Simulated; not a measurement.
Crystal: ScAl.

```xyz
2
Lattice="3.3703 0.0000 0.0000 0.0000 3.3703 0.0000 0.0000 0.0000 3.3703" Properties=species:S:1:pos:R:3 pbc="T T T"
Sc    1.6852    1.6852    1.6852
Al    0.0000    0.0000    0.0000
```

The cell comes from a database or a generator and needn't be the stable form of this composition.

```yaml
Program: an electronic-structure code
Task: relaxation of cell and atoms
Functional: RPBE
Potentials_or_basis: built-in PAW
Cutoff: "420 eV (not typed: the program's choice for these potentials)"
k_mesh: 8 × 8 × 8
Occupations: fermi-dirac, width 0.05 eV
Spin: no spin polarisation
```

At the start: volume 19.14 Å³/atom.

Problem. Where does the relaxation end?

Solution. It ends after 5 steps and the volume is 19.83 Å³/atom (+3.6 %); space group Pm-3m (No. 221, to 0.05 Å).

Step by step:
| step | energy change (eV) | largest force (eV/Å) | volume (Å³) |
| --- | --- | --- | --- |
| 1 | 0.0000 | 0.0000 | 38.28 |
| 2 | -0.0056 | 0.0000 | 40.60 |
| 3 | -0.0108 | 0.0000 | 39.70 |
| 4 | -0.0109 | 0.0000 | 39.65 |
| 5 | -0.0114 | 0.0000 | 39.65 |

Final structure:
```
CELL_PARAMETERS angstrom
3.41000 0.00000 0.00000
0.00000 3.41000 0.00000
0.00000 0.00000 3.41000
ATOMIC_POSITIONS crystal
Sc 0.50000 0.50000 0.50000
Al 0.00000 0.00000 0.00000
```

Caveat: the plane-wave basis is chosen anew once the cell has moved, so the energies of steps on either side of that aren't comparable; the PAW data sets come from PBE, with cores solved anew for the run's functional, which leaves a small shift of forces and pressure.

Timing: the RPBE cell relaxation behind this (2 atoms in its input) took 3.1 s of wall time on 2 threads of Arm Neoverse V1, with a peak memory of 0.3 GiB. Command: `dft run input.yaml --threads 2 --pin off --max-ram 5632MiB --backend cpu --events-out ev --progress --plain --runs-dir out`. The host was shared, and the program was a development build.
